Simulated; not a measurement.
A crystal relaxed with r2SCAN has space group P3m1 (No. 156) and a = 4.128 Å, c = 4.724 Å.

| atom | site | x | y | z |
| --- | --- | --- | --- | --- |
| Ca | 1a | 0.0000 | 0.0000 | 0.9979 |
| Al | 1c | 0.6667 | 0.3333 | 0.4557 |
| Xx | 1b | 0.3333 | 0.6667 | 0.5642 |
| H | 1c | 0.6667 | 0.3333 | 0.0889 |

With r2SCAN the valence top lies at A and the conduction bottom at M, 0.63 eV higher; the smallest vertical gap, at M, is 1.45 eV. The HSE06 gap is indirect, 0.88 eV (A to M), below the direct gap of 1.68 eV at M. Meshes: r2SCAN 12×12×6, HSE06 6×6×4. r2SCAN's ε∞ is 12.8 along x and y, 10.9 along z.

Q: Which element is Xx?
A. C
B. Pb
C. Si
D. Sn

A: C. Xx is Si: CaAlSiH (P3m1) from a database structure. Ca has 3 H at 2.42 Å and 6 Si at 3.14–3.58 Å; Al has 1 H at 1.73 Å and 3 Si at 2.44 Å; Si has 3 Al at 2.44 Å and 6 Ca at 3.14–3.58 Å; H has 1 Al at 1.73 Å and 3 Ca at 2.42 Å.

(Simulation; spin polarisation is off.)

The meshes of the hybrids are coarse, so their gaps aren't converged to the digits shown.

Run times: 8 timed runs behind this (inputs of 4 atoms) took 11 s to 3.6 min of wall time each (median 33 s), on 2 threads of Arm Neoverse N1. The hosts were shared with other jobs. The program was a development build.
